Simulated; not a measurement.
Set up this calculation, as the native input.

* Task: single point
* Functional: PBE
* Potentials or basis: built-in PAW
* Cutoff: 420 eV (not typed: the program's choice for these potentials)
* k mesh: 9 × 9 × 9
* Occupations: gaussian, width 0.026 eV
* Spin: no spin polarisation

TaS2:

```
CELL_PARAMETERS angstrom
1.66881 0.96349 6.32841
-1.66881 0.96349 6.32841
0.00000 -1.92698 6.32841
ATOMIC_POSITIONS crystal
Ta 0.16675 0.16675 0.16675
S 0.41845 0.41845 0.41845
S 0.58181 0.58181 0.58181
```

Measurements of this composition are mostly on another form, of space group No. 194.

One way to write it, as run:

input.yaml

```yaml
crystal:
  lattice:
    - [1.6688130158, 0.9634896439, 6.328413583]
    - [-1.6688130158, 0.9634896439, 6.328413583]
    - [0.0, -1.9269792878, 6.328413583]
  atoms:
    - { symbol: Ta, position: [0.16674899, 0.16674899, 0.16674899] }
    - { symbol: S, position: [0.41844593, 0.41844593, 0.41844593] }
    - { symbol: S, position: [0.58180508, 0.58180508, 0.58180508] }
hamiltonian:
  xc: pbe
  pseudopotentials: { kind: paw }
kpoints:
  mp_grid: { grid: [9, 9, 9] }
scf:
  occupations: { method: gaussian, width: 0.026 }
output:
  forces: true
  stress: true
  eigenvalues: true
```

Potentials or basis: built-in PAW.

The run is started by

```sh
$ dft run input.yaml --threads 2 --pin off --max-ram 5632MiB --backend cpu --events-out ev --progress --plain --runs-dir out
```

It gave:

The pressure is 1.4 GPa and the largest force is 0.194 eV/Å. The band gap on the k mesh is none (metal or under the smearing width).

It took 4.7 s on 2 threads of Intel(R) Xeon(R) Processor @ 2.70GHz (shared host), peak memory 0.42 GiB.
